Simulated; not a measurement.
## Sn2Pt under changes of volume

One of the cells (22.102 Å³/atom); the others are scaled copies at fixed shape and fractional positions:

```
Pt Sn
1.0
     0.00000    3.21250    3.21250
     3.21250    0.00000    3.21250
     3.21250    3.21250    0.00000
Pt Sn
1 2
Direct
  0.00000 0.00000 0.00000
  0.75000 0.75000 0.75000
  0.25000 0.25000 0.25000
```

```yaml
Program: an electronic-structure code
Functional: r2SCAN
Potentials_or_basis: built-in PAW
Cutoff: "500 eV (not typed: the program's choice for these potentials)"
k_mesh: 7 × 7 × 7
Occupations: fermi-dirac, width 0.05 eV
Spin: no spin polarisation
```

```tsv
volume (Å³/atom)	energy over the lowest point (meV/atom)	pressure (GPa)
20.776	67.45	12.0
21.218	38.62	8.7
21.660	18.29	5.8
22.102	5.67	3.2
22.544	0.00	0.9
22.986	?	?
23.428	6.63	-3.1
```

Task: What does the run at 22.986 Å³/atom give?

Result: Energy over the lowest point 0.55 meV/atom; pressure -1.2 GPa.

Worked out: A Birch-Murnaghan fit of order 3 (a polynomial in V^(-2/3)) to the other rows has its minimum at 22.72 Å³/atom with B0 = V·E''(V) = 111 GPa and B' = 4.4. It gives 0.51 meV/atom at 22.986 Å³/atom, against the run's 0.55, and -dE/dV = -1.2 GPa, against -1.2.

Energies are extrapolated to zero smearing.

Caveats: the PAW data sets come from PBE, with cores solved anew for the run's functional, which leaves a small shift of forces and pressure.

Time and hardware: 7 timed runs behind this (r2SCAN single point; inputs of 3 atoms) needed 2.9 to 3.6 s of wall time each (median 3.2 s), on 2 threads of Arm Neoverse V2. Launch command: `dft run input.yaml --threads 2 --pin off --max-ram 5632MiB --backend cpu --events-out ev --progress --plain --runs-dir out`. The hosts were shared, so the times are rough. The program was a development build.
